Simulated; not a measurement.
## Fixed-spin-moment curve of TaC (Fm-3m)

The geometry is a structure as deposited in COD (the entry's cell lengths or inner coordinates differ somewhat from later room-temperature determinations), held fixed and not relaxed.

Settings: r²SCAN, 11×11×11 k mesh, Fermi–Dirac smearing of 0.03 eV. PAW means the program on its default frozen-core files; LAPW is all-electron LAPW. Site moments are integrated in spheres about the atoms, whose radii differ between the methods.

Input of the first run:

```yaml
crystal:
  lattice:
    - [0.0, 2.223, 2.223]
    - [2.223, 0.0, 2.223]
    - [2.223, 2.223, 0.0]
  atoms:
    - { symbol: Ta, position: [0.0, 0.0, 0.0], spin: 0.6 }
    - { symbol: C, position: [0.5, 0.5, 0.5] }
magnetization:
  spin_polarized: true
kpoints:
  mp_grid: { grid: [11, 11, 11] }
scf:
  occupations: { method: fermi_dirac, width: 0.03 }
  lower_state_search: "off"
hamiltonian:
  xc: r2scan
  pseudopotentials: { kind: paw }
output:
  forces: true
  stress: true
  eigenvalues: true
  populations: true
  dos: { projected: true, de: 0.1, e_range: [-8, 5] }
  write_density: true
  write_potential: true
  elf: true
  volumetric_format: npy
```

Command: `dft run input.yaml --threads 1 --pin off --max-ram 3072MiB --backend cpu --events-out ev --progress --plain --runs-dir out`

The input for «total moment held at 0.3 μB» by PAW differs from it in these lines, output keys apart:

```diff
-    - { symbol: Ta, position: [0.0, 0.0, 0.0], spin: 0.6 }
+    - { symbol: Ta, position: [0.0, 0.0, 0.0], spin: 0.3 }
+  initial_magnetization: 0.3
+  spin_locking: { lock_magnetization: hard }
```

The input for «total moment held at 0.8 μB» by LAPW differs from it in these lines, output keys apart:

```diff
-    - { symbol: Ta, position: [0.0, 0.0, 0.0], spin: 0.6 }
+    - { symbol: Ta, position: [0.0, 0.0, 0.0], spin: 0.8 }
+  initial_magnetization: 0.8
+  spin_locking: { lock_magnetization: hard }
-  pseudopotentials: { kind: paw }
+  pseudopotentials: { kind: all_electron, lapw: { basis_error: 0.001 } }
```

The total moment M of the cell is held by giving each spin its own Fermi level. Half their difference over μB is the field that would hold M, so μB·B = dF/dM. Energies count from each method's free run. The held moment starts spread evenly over Ta1.

Task: Does the cell keep a net moment when the moments are free, and how does its energy change with a held moment?

Result: The free run has no net moment (M = 0.00 μB). 
```json
{"M (μB/cell)": "0.00", "ΔF PAW (meV/cell)": "0.0", "ΔF LAPW (meV/cell)": "0.0", "B, PAW (T)": "–", "largest site moment, PAW (μB)": "0.00", "pressure, PAW (GPa)": "3.7"}
{"M (μB/cell)": "0.05", "ΔF PAW (meV/cell)": "+1.3", "ΔF LAPW (meV/cell)": "+1.3", "B, PAW (T)": "+1001", "largest site moment, PAW (μB)": "0.02", "pressure, PAW (GPa)": "3.8"}
{"M (μB/cell)": "0.15", "ΔF PAW (meV/cell)": "+15.2", "ΔF LAPW (meV/cell)": "+15.1", "B, PAW (T)": "+3544", "largest site moment, PAW (μB)": "0.05", "pressure, PAW (GPa)": "3.9"}
{"M (μB/cell)": "0.30", "ΔF PAW (meV/cell)": "+58.0", "ΔF LAPW (meV/cell)": "+57.8", "B, PAW (T)": "+6762", "largest site moment, PAW (μB)": "0.12", "pressure, PAW (GPa)": "4.5"}
{"M (μB/cell)": "0.50", "ΔF PAW (meV/cell)": "+154.8", "ΔF LAPW (meV/cell)": "–", "B, PAW (T)": "+10587", "largest site moment, PAW (μB)": "0.18", "pressure, PAW (GPa)": "5.4"}
{"M (μB/cell)": "0.80", "ΔF PAW (meV/cell)": "+423.9", "ΔF LAPW (meV/cell)": "+422.2", "B, PAW (T)": "+18188", "largest site moment, PAW (μB)": "0.29", "pressure, PAW (GPa)": "8.1"}
{"M (μB/cell)": "1.20", "ΔF PAW (meV/cell)": "+1017.7", "ΔF LAPW (meV/cell)": "–", "B, PAW (T)": "+32022", "largest site moment, PAW (μB)": "0.40", "pressure, PAW (GPa)": "12.7"}
```

Separate runs put a uniform field on the spins (g = 2):

| field (T) | M PAW (μB/cell) | M LAPW (μB/cell) |
| --- | --- | --- |
| 200 | 0.012 | 0.012 |
| 1000 | 0.050 | 0.050 |
| 3000 | 0.117 | 0.118 |

The PAW files were made with PBE; the program remakes their cores once for the run's functional and then keeps them frozen. The runs typed with the search for lower states off end where their start leads. Spin–orbit coupling is left out although heavy atoms are present. The magnetic state is the one that this cell and start allow. It needn't be the compound's measured order, which may need a larger cell or be absent.

Timing: 21 timed runs behind this (inputs of 2 atoms) took 3.9 to 72 s of wall time each (median 11 s), on one thread of Arm Neoverse V1. The hosts were shared, so the times are rough. The program was a development build.
